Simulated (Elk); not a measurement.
**Sb: single point with PBEsol**

The system is Sb.

```
CELL_PARAMETERS angstrom
4.52770 0.00000 0.00000
0.00000 4.42110 0.00000
-1.32052 0.00000 6.36435
ATOMIC_POSITIONS crystal
Sb 0.33993 0.25000 0.68367
Sb 0.93664 0.75000 0.76276
Sb 0.06336 0.25000 0.23724
Sb 0.66007 0.75000 0.31633
```

This isn't the form of Sb at room conditions, which is rhombohedral.

- Program: Elk 11.2.3 (patched build)
- Task: single point
- Functional: PBEsol
- Potentials or basis: APW+lo converged
- rgkmax: 10
- k mesh: 6 × 6 × 4
- Occupations: fermi-dirac, width 0.05 eV
- Spin: no spin polarisation

* Largest force: 0.133 eV/Å
* Band gap on the k mesh: none (metal or under the smearing width)
* Density of states at the Fermi level: 1.02 states/eV per cell

Forces on the atoms (eV/Å):
```
Sb  -0.079  0.000  0.075
Sb   0.121  0.000 -0.056
Sb  -0.121  0.000  0.056
Sb   0.079  0.000 -0.075
```

Levels at points of the mesh, in eV from the Fermi level:
| k point | band 26 | band 27 | band 28 | band 29 | band 30 | band 31 | band 32 | band 33 | band 34 | band 35 |
| --- | --- | --- | --- | --- | --- | --- | --- | --- | --- | --- |
| (0.00, 0.00, 0.00) | -3.42 | -2.75 | -2.13 | -1.36 | -0.13 | 2.02 | 2.70 | 2.95 | 3.03 | 3.08 |
| (0.50, 0.00, 0.00) | -2.33 | -2.08 | -1.09 | -0.89 | -0.69 | 0.29 | 1.10 | 1.28 | 1.45 | 1.90 |
| (0.00, 0.50, 0.00) | -3.60 | -1.40 | -1.40 | -1.09 | -1.09 | 0.41 | 0.41 | 1.30 | 1.30 | 3.74 |
| (0.50, 0.50, 0.00) | -4.86 | -3.50 | -3.50 | -2.28 | -2.28 | 0.82 | 0.82 | 5.00 | 5.00 | 5.32 |
| (0.00, 0.00, 0.50) | -3.02 | -2.45 | -2.11 | -1.73 | -1.56 | 0.65 | 1.85 | 2.18 | 2.99 | 3.85 |
| (0.50, 0.00, 0.50) | -2.14 | -1.76 | -1.01 | -0.87 | -0.71 | -0.34 | 0.76 | 1.06 | 1.22 | 1.65 |
| (0.00, 0.50, 0.50) | -1.97 | -1.62 | -1.62 | -0.84 | -0.84 | 0.12 | 0.12 | 0.95 | 0.95 | 2.18 |
| (0.50, 0.50, 0.50) | -5.11 | -3.83 | -3.83 | -1.26 | -1.26 | 1.94 | 1.94 | 3.56 | 3.56 | 4.64 |

It took 8.4 min on 4 threads of Arm Neoverse V1 (shared host), peak memory 1 GiB.

Caveat: forces at this basis size can be off by some per cent; some core charge leaks from the spheres. The run has no spin-orbit coupling, so splittings on Sb are missing.
